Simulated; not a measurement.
## BaO2: band structure with HSE06

BaO2:

```
Ba O
1.0
    -1.90080    1.90080    3.38930
     1.90080   -1.90080    3.38930
     1.90080    1.90080   -3.38930
Ba O
1 2
Direct
  0.00000 0.00000 0.00000
  0.60930 0.60930 0.00000
  0.39070 0.39070 0.00000
```

```yaml
Program: an electronic-structure code
Task: band structure
Functional: HSE06
Potentials_or_basis: built-in PAW
Cutoff: "420 eV (not typed: the program's choice for these potentials)"
k_mesh: 8 × 8 × 8
Occupations: fermi-dirac, width 0.05 eV
Spin: no spin polarisation
Path: "[[\"G\", \"X\", \"Y\", \"S\", \"G\", \"Z\", \"S1\", \"N\", \"P\", \"Y1\", \"Z\"], [\"X\", \"P\"]]"
Points_for_each_segment_of_the_path: 4
```

| Item | Value |
| --- | --- |
| Pressure | 0.2 GPa |
| Largest force | 0.678 eV/Å |
| Band gap on the k mesh | 3.81 eV, direct |
| Band gap along the path | 3.81 eV, direct |

Forces on the atoms (eV/Å):
```
Ba   0.000  0.000  0.000
O    0.000  0.000 -0.678
O    0.000  0.000  0.678
```

Stress tensor (GPa, compression positive):
```
 0.69  0.00  0.00
 0.00  0.69  0.00
 0.00  0.00 -0.93
```

Levels at the corners of the path, in eV from the valence-band top:
| point | band 7 | band 8 | band 9 | band 10 | band 11 | band 12 | band 13 | band 14 | band 15 | band 16 |
| --- | --- | --- | --- | --- | --- | --- | --- | --- | --- | --- |
| Γ | -6.13 | -3.74 | -3.74 | -1.20 | -1.20 | 5.05 | 6.43 | 7.78 | 9.17 | 9.27 |
| X | -5.49 | -3.33 | -3.30 | -2.31 | -0.24 | 7.40 | 8.13 | 8.48 | 9.88 | 10.09 |
| Y | -5.41 | -4.25 | -3.44 | -1.57 | -0.19 | 7.16 | 7.80 | 8.41 | 9.33 | 9.95 |
| S | -5.33 | -4.64 | -4.56 | -0.30 | -0.22 | 6.21 | 6.76 | 7.61 | 9.54 | 9.56 |
| Γ | -6.13 | -3.74 | -3.74 | -1.20 | -1.20 | 5.05 | 6.43 | 7.78 | 9.17 | 9.27 |
| Z | -5.07 | -3.69 | -3.69 | 0.00 | 0.00 | 3.81 | 6.75 | 7.80 | 9.94 | 10.20 |
| S1 | -5.33 | -4.64 | -4.56 | -0.30 | -0.22 | 6.21 | 6.76 | 7.61 | 9.54 | 9.56 |
| N | -4.99 | -4.88 | -4.66 | -0.50 | -0.41 | 5.19 | 6.85 | 7.91 | 9.05 | 10.38 |
| P | -4.62 | -3.39 | -3.39 | -1.21 | -1.21 | 5.76 | 8.26 | 8.26 | 8.50 | 12.10 |
| Y1 | -5.41 | -4.25 | -3.44 | -1.57 | -0.19 | 7.16 | 7.80 | 8.41 | 9.33 | 9.95 |
| Z | -5.07 | -3.69 | -3.69 | 0.00 | 0.00 | 3.81 | 6.75 | 7.80 | 9.94 | 10.20 |
| X | -5.49 | -3.33 | -3.30 | -2.31 | -0.24 | 7.40 | 8.13 | 8.48 | 9.88 | 10.09 |
| P | -4.62 | -3.39 | -3.39 | -1.21 | -1.21 | 5.76 | 8.26 | 8.26 | 8.50 | 12.10 |

It took 2.5 min on 1 × NVIDIA H100 80GB HBM3 with 2 threads of AMD EPYC 7R13 Processor (Zen 3), on a shared host, peak memory 4.4 GiB.

Caveat: the pressure holds a Pulay correction of +0.4 GPa for the finite cutoff; spin-orbit coupling is left out, which moves the levels of the heavy elements; the PAW data sets come from PBE, with cores solved anew for the run's functional, which leaves a small shift of forces and pressure; the thresholds are loose for stress.
